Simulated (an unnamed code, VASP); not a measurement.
# AlGaN2: VASP beside the unnamed code

```
CELL_PARAMETERS angstrom
3.04249 0.00000 0.00000
-1.52124 2.63487 0.00000
0.00000 0.00000 4.91981
ATOMIC_POSITIONS crystal
Al 0.00000 0.00000 0.00024
Ga 0.66667 0.33333 0.49677
N 0.66667 0.33333 0.11107
N 0.00000 0.00000 0.62832
```

Alike in both runs: functional PBE; k mesh 9 × 9 × 6; occupations gaussian, width 0.02 eV; no spin polarisation.

The unnamed code relaxed the structure, and its values are those at the end. VASP's run is a single point on that final structure, the one shown.

|  | VASP | unnamed code |
| --- | --- | --- |
| version | VASP 6.6.1 | unnamed code |
| potentials or method | VASP PAW PBE potentials, release 64 (Al, Ga_d, N) | scalar-relativistic, plane waves, PAW |
| plane-wave cutoff (eV) | 520 | 420 |
| valence electrons in the cell | 26 | 26 |

|  | VASP | unnamed code | unnamed code less VASP |
| --- | --- | --- | --- |
| gap on the k mesh at the Fermi level (eV) | 3.63 | 3.62 | -0.014 |
| least direct gap on the mesh (eV) | 3.63 | 3.62 | -0.014 |
| rms of the force components (eV/Å) | 0.004 | 0.001 | -0.0035 |

The functional is the same, so the differences come from potentials, cutoffs and numerics.

Time and hardware:

|  | VASP | unnamed code |
| --- | --- | --- |
| wall time | not given | 14 s |
| run on | 1 core | 1 thread |
| processor | Intel Xeon 6975P-C (Granite Rapids) | Intel Xeon Platinum 8375C (Ice Lake) |
| launch command | `mpirun -np 1 vasp_std > vasp.out` | `dft run input.yaml --threads 1 --pin off --max-ram 2560MiB --backend cpu --events-out ev --progress --plain --runs-dir out` |

Each run was timed once on a shared host, so it is rough. The unnamed code's time covers its whole relaxation, of 4 steps. The unnamed code was a development build. These times show the scale of the cost.
